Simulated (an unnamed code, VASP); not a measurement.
Two plane-wave programs on GePt2

```
Ge Pt
1.0
     6.87192    0.00000    0.00000
    -3.43596    5.95126    0.00000
     0.00000    0.00000    3.48566
Ge Pt
3 6
Direct
  0.66667 0.33333 0.00000
  0.33333 0.66667 0.00000
  0.00000 0.00000 0.50000
  0.62678 0.00000 0.50000
  0.37322 0.37322 0.50000
  0.00000 0.62678 0.50000
  0.00000 0.28927 0.00000
  0.71073 0.71073 0.00000
  0.28927 0.00000 0.00000
```

Alike in both runs: functional PBE; k mesh 3 × 3 × 6; occupations gaussian, width 0.1 eV; no spin polarisation.

The unnamed code relaxed the structure, and its values are those at the end. VASP's run is a single point on that final structure, the one shown.

|  | VASP | unnamed code |
| --- | --- | --- |
| version | VASP 6.6.1 | unnamed code |
| potentials or method | VASP PAW PBE potentials, release 64 (Ge_d, Pt) | scalar-relativistic, plane waves, PAW |
| plane-wave cutoff (eV) | 520 | 420 |
| valence electrons in the cell | 102 | 150 |

The unnamed code gave:

* gap on the k mesh at the Fermi level (eV): none
* pressure (GPa): 0.0
* rms of the force components (eV/Å): 0.013

Question: Estimate VASP's values.

Answer: gap on the k mesh at the Fermi level (eV): none; pressure (GPa): 0.0; rms of the force components (eV/Å): 0.009.

A gap of «none» marks a metal or a gap that the smearing closes. The functional is the same, so the differences come from potentials, cutoffs and numerics. The two sets of potentials don't hold the same shells in valence.

Spin-orbit coupling is left out, which matters for the levels of Pt.

Time and hardware:

- unnamed code: 73 s of wall time on 1 thread of an Arm Neoverse V2, started by `dft run input.yaml --threads 1 --pin off --max-ram 2560MiB --backend cpu --events-out ev --progress --plain --runs-dir out`.

Each run was timed once on a host shared with other jobs, which can slow it. The unnamed code's time covers its whole relaxation, of 5 steps. The unnamed code was a development build.
